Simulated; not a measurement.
Crystal: ZrO2.

```
CELL_PARAMETERS angstrom
5.14870 0.00000 0.00000
0.00000 5.20230 0.00000
-0.84776 0.00000 5.25516
ATOMIC_POSITIONS crystal
Zr 0.27620 0.46030 0.70900
Zr 0.72380 0.96030 0.79100
Zr 0.72380 0.53970 0.29100
Zr 0.27620 0.03970 0.20900
O 0.06940 0.16850 0.84630
O 0.93060 0.66850 0.65370
O 0.93060 0.83150 0.15370
O 0.06940 0.33150 0.34630
O 0.44900 0.74410 0.97920
O 0.55100 0.24410 0.52080
O 0.55100 0.25590 0.02080
O 0.44900 0.75590 0.47920
```

| Property | Result |
| --- | --- |
| Program | unnamed code |
| Task | relaxation of cell and atoms |
| Functional | BLYP |
| Dispersion | D3(BJ) |
| Potentials or basis | built-in PAW |
| Cutoff | 420 eV (not typed: the program's choice for these potentials) |
| k mesh | 5 × 5 × 5 |
| Occupations | fermi-dirac, width 0.05 eV |
| Spin | no spin polarisation |

At the start: volume 11.73 Å³/atom.

Q: Where does the relaxation end?

A: It ends after 10 steps and the volume is 11.87 Å³/atom (+1.2 %); space group P2_1/c (No. 14, to 0.05 Å).

The path:
| step | energy change (eV) | largest force (eV/Å) | volume (Å³) |
| --- | --- | --- | --- |
| 1 | 0.0000 | 0.1673 | 140.76 |
| 2 | -0.0112 | 0.0983 | 143.02 |
| 3 | -0.0159 | 0.0630 | 142.76 |
| 4 | -0.0176 | 0.0463 | 142.58 |
| 5 | -0.0184 | 0.0264 | 142.56 |
| 6 | -0.0195 | 0.0160 | 142.43 |
| 7 | -0.0198 | 0.0012 | 142.39 |
| 8 | -0.0286 | 0.0011 | 142.39 |
| 9 | -0.0283 | 0.0008 | 142.45 |
| 10 | -0.0286 | 0.0008 | 142.45 |

Final structure:
```xyz
12
Lattice="5.1599 0.0000 -0.0041 0.0000 5.2426 0.0000 -0.8538 0.0000 5.2666" Properties=species:S:1:pos:R:3 pbc="T T T"
Zr    0.8193    2.4039    3.7370
Zr    3.0600    5.0252    4.1588
Zr    3.4868    2.8387    1.5255
Zr    1.2462    0.2174    1.1037
O    -0.3537    0.8586    4.4257
O     4.2329    3.4799    3.4702
O     4.6598    4.3840    0.8369
O     0.0732    1.7627    1.7924
O     1.4729    3.8913    5.1541
O     2.4063    1.2700    2.7417
O     2.8332    1.3513    0.1084
O     1.8998    3.9726    2.5208
```

Caveat: the plane-wave basis is chosen anew once the cell has moved, so the energies of steps on either side of that aren't comparable; the pressure holds a Pulay correction of +0.8 GPa for the finite cutoff; the PAW data sets come from PBE, with cores solved anew for the run's functional, which leaves a small shift of forces and pressure.

Time and hardware: the BLYP+D3(BJ) cell relaxation behind this (12 atoms in its input) took 2.7 min (wall time) on 4 threads of Intel Xeon at 2.5 GHz (Skylake/Cascade Lake), with a peak memory of 0.71 GiB. Command: `dft run input.yaml --threads 4 --pin off --max-ram 11264MiB --backend cpu --events-out ev --progress --plain --runs-dir out`. The host was shared with other jobs. The program was a development build.
